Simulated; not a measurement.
# Na3YCl6: a trial structure relaxed

Aim: relax Na3YCl6 from this start, structure listed in a database for this formula (R-3, No. 148), and see where it ends.

Method: DFT PBE, scalar-relativistic, plane waves, PAW.

## 1. The structure to begin with

The structure is trigonal, space group R-3 (No. 148). Conventional cell: a = 7.024 Å, b = 7.024 Å, c = 18.582 Å, α = 90.00°, β = 90.00°, γ = 120.00°. Na (site symmetry 3) has 6 Cl at 2.74 to 2.96 Å in its first shell of neighbours. Na (site symmetry -3) is surrounded by 6 Cl at 2.79 Å. Y (site symmetry -3) is surrounded by 6 Cl at 2.64 Å. Cl (site symmetry 1) has 1 Y at 2.64 Å and 3 Na at 2.74 to 2.96 Å in its first shell of neighbours.

As a file:

```
CELL_PARAMETERS angstrom
3.51179 2.02753 6.19385
-3.51179 2.02753 6.19385
0.00000 -4.05507 6.19385
ATOMIC_POSITIONS crystal
Na 0.80075 0.80075 0.80075
Na 0.50000 0.50000 0.50000
Na 0.19925 0.19925 0.19925
Y 0.00000 0.00000 0.00000
Cl 0.22196 0.62731 0.89065
Cl 0.89065 0.22196 0.62731
Cl 0.62731 0.89065 0.22196
Cl 0.37269 0.10935 0.77804
Cl 0.10935 0.77804 0.37269
Cl 0.77804 0.37269 0.10935
```

## 2. Probe: one point at the start

input.yaml

```yaml
crystal:
  lattice:
    - [3.5117930625, 2.02753467, 6.1938529458]
    - [-3.5117930625, 2.02753467, 6.1938529458]
    - [0.0, -4.05506934, 6.1938529458]
  atoms:
    - { symbol: Na, position: [0.80074757, 0.80074757, 0.80074757] }
    - { symbol: Na, position: [0.5, 0.5, 0.5] }
    - { symbol: Na, position: [0.19925243, 0.19925243, 0.19925243] }
    - { symbol: "Y", position: [0.0, 0.0, 0.0] }
    - { symbol: Cl, position: [0.22195533, 0.62730978, 0.89064587] }
    - { symbol: Cl, position: [0.89064587, 0.22195533, 0.62730978] }
    - { symbol: Cl, position: [0.62730978, 0.89064587, 0.22195533] }
    - { symbol: Cl, position: [0.37269022, 0.10935413, 0.77804467] }
    - { symbol: Cl, position: [0.10935413, 0.77804467, 0.37269022] }
    - { symbol: Cl, position: [0.77804467, 0.37269022, 0.10935413] }
basis:
  ecutwfc: 420
kpoints:
  mp_grid: { grid: [3, 3, 3] }
hamiltonian:
  xc: pbe
scf:
  occupations: { method: gaussian, width: 0.1 }
  lower_state_search: "off"
output:
  forces: true
  stress: true
  eigenvalues: true
```

On the command line:

```
dft run input.yaml --threads 1 --pin off --max-ram 2560MiB --backend cpu --events-out ev --progress --plain --runs-dir out
```

The log of the run, shortened:

```text
[...]
SCF converged after 6 iterations
Free energy (F): -14805.085559 eV
[...]
E sigma→0 (E₀):  -14805.085559 eV
Fermi energy:    3.583700 eV
[...]
--- Forces (eV/Å), atoms counted from 1 ---
  atom   1  Na     0.00000000     0.00000000     0.00228563
  atom   2  Na     0.00000000     0.00000000     0.00000000
  atom   3  Na    -0.00000000    -0.00000000    -0.00228563
  atom   4  Y      0.00000000     0.00000000    -0.00000000
  atom   5  Cl     0.01283584     0.00040567     0.05931196
  atom   6  Cl    -0.00676924     0.01091333     0.05931196
  atom   7  Cl    -0.00606660    -0.01131900     0.05931196
  atom   8  Cl     0.00606660     0.01131900    -0.05931196
[...]
--- Stress (GPa, compression-positive) ---
        1.021054       0.000000      -0.000000
       -0.000000       1.021054      -0.000000
       -0.000000      -0.000000       1.028576
  P = ⅓ Tr σ = 1.0236 GPa (10.236 kbar)
--- Band table (eV; the first three rows and the last of 6) ---
[...]
```

Wall time 5.3 s (1 thread of Arm Neoverse V1, shared host); peak memory 0.47 GiB.

Read-out: pressure 1.0 GPa, largest force 0.06 eV/Å, gap on this mesh 5.36 eV. By this gap the next run takes a mesh of 6×6×6 and a smearing of 0.02 eV.

(Part 1 of 3 ends here.)
